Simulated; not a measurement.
Working through a calculation of the dielectric tensor and Born charges of SnS, space group F-43m

Program: an electronic-structure code through its Python package.

Contents of `sns.vasp`:
```text
SnS
1.0
   0.00000000    3.26514200    3.26514200
   3.26514200    0.00000000    3.26514200
   3.26514200    3.26514200    0.00000000
Sn S
1 1
Direct
   0.00000000    0.00000000    0.00000000
   0.75000000    0.75000000    0.75000000
```

Run as a notebook:

In [1]:
```python
import dft as az
from ase.io import read
import numpy as np

atoms = read("sns.vasp", format="vasp")
sns = az.Crystal.from_ase(atoms)
```

In [2]:
```python
len(sns.resolved().sites)
```
Out [2]:
```text
2
```

In [3]:
```python
# an insulator: whole occupations
model = (
    sns.calculation()
    .functional("pbesol")
    .basis(20 * az.Ry)
    .accuracy("medium")
    .kpoints(3, center="monkhorst-pack")
    .occupations("fixed")
    .dielectric()
)
outcome = model.run()
response = outcome.dielectric
eps = np.asarray(response.eps_inf)
```
```text
DeckWarning: basis.ecutwfc = 272.11386245988 eV is below the records' recommended 420 eV, and the density's cutoff is lower with it unless basis.ecutrho_ratio is high enough to keep the records' density cutoff: compare with a run at a higher cutoff
```

In [4]:
```python
values = np.linalg.eigvalsh(eps)
print("principal values of eps_inf:", np.round(values, 3))
print("refractive indices:", np.round(np.sqrt(values), 3))
for site, z in zip(outcome.lattice.sites, response.zstar_e):
    print(f"{site.symbol:2s} Z* trace/3 = {np.trace(z) / 3:+.3f} e")
print(f"charge neutrality missed by {response.zstar_sum_residual_pre_e:.4f} e before the sum rule")
```
```text
principal values of eps_inf: [10.253 10.253 10.253]
refractive indices: [3.202 3.202 3.202]
Sn Z* trace/3 = +2.451 e
S  Z* trace/3 = -2.451 e
charge neutrality missed by 0.0046 e before the sum rule
```

Caveats:
- The settings weren't tested for convergence.
- The cutoff lies under the one recommended for these potentials.
- The Fermi level of a run with fixed occupations marks the highest occupied state on its mesh, not mid-gap.
- Energy and stress may still move on a finer k-point mesh.
- Pressure is positive in compression.
- The structure comes from a database of computed cells and needn't be a stable or known phase.
- Warnings are shown shortened and without file and line.
- This is the electronic (clamped-ion) response; a semilocal gap that is too small tends to raise it. The typed mesh is that of the SCF; the response is solved on denser meshes that the run picks.
- Processor time in the engine: 30 s on 1 thread of Intel(R) Xeon(R) Processor @ 2.30GHz, on a shared host, peak memory 0.76 GiB.
